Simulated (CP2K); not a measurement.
# Equation of state of As under r2SCAN

```
CELL_PARAMETERS angstrom
2.70368 0.00000 0.00000
0.00000 2.70368 0.00000
0.00000 0.00000 2.70368
ATOMIC_POSITIONS crystal
As 0.50000 0.50000 0.50000
```

This isn't the form of As at room conditions, which is rhombohedral.

The cell was scaled at fixed shape and fractions and run with CP2K, POTENTIAL_UZH As GTH-SCAN-q5; TZVP-MOLOPT-SCAN-GTH basis; r2SCAN, k mesh 10 × 10 × 10 on the cell of 1 atom, fermi-dirac occupations of 0.05 eV, no spin polarisation, no spin-orbit coupling. Energies are those that the program minimises, any entropy of the smearing included. For a metal such a mesh isn't converged to the digits shown.

| V (Å³/atom) | energy over the lowest row (meV/atom) |
| --- | --- |
| 18.5778 | 12.14 |
| 18.9731 | ? |
| 19.3684 | 0.00 |
| 19.7636 | 1.16 |
| 20.1589 | 6.41 |
| 20.5542 | 15.26 |
| 20.9494 | 27.37 |

Q: Fit the third-order Birch-Murnaghan form, give V0, B0 and B′, and predict the energy left open.

A: With y = (V0/V)^(2/3), E = E0 + (9 V0 B0/16) [(y - 1)³ B′ + (y - 1)² (6 - 4y)]. Least squares through the rows shown give V0 = 19.4610 Å³/atom, E0 = -0.12 meV, B0 = 89.43 GPa (1 eV/Å³ = 160.218 GPa) and B′ = 4.91, with a largest miss of 0.01 meV. At V = 18.9731 the form with these constants gives 3.47 meV; the run gave 3.46 meV an atom.

The curve describes simple cubic arsenic with a minimum at 19.4610 Å³/atom, and it is steeper on compression than on expansion, as the positive B′ of 4.91 reflects. Squeezing the cell raises the kinetic energy and the Pauli repulsion between neighbouring atoms quickly, whereas stretching it weakens the bonding overlap more gradually. The omitted point lies between fitted volumes, so its close agreement supports the smooth interpolation but says little about extrapolation to strong compression.

In this structure the half-filled p shell forms equivalent σ bonds along the cube axes, while the s electrons contribute less to bonding. Such an arrangement is prone to a Peierls-type distortion into shorter and longer bonds, which gives the layered rhombohedral form; pressure disfavours that distortion and brings the cubic form into its stable range. Because fixed shape and fractions exclude this route, the minimum shows equilibrium against uniform volume change only, and the bulk modulus of 89.43 GPa belongs to the constrained cubic lattice, not to ordinary grey arsenic.

Timing: the r2SCAN equation of state behind this took 54 s of wall time on one thread of AMD EPYC 9R45 (Zen 5). The host was shared, so the time is rough.
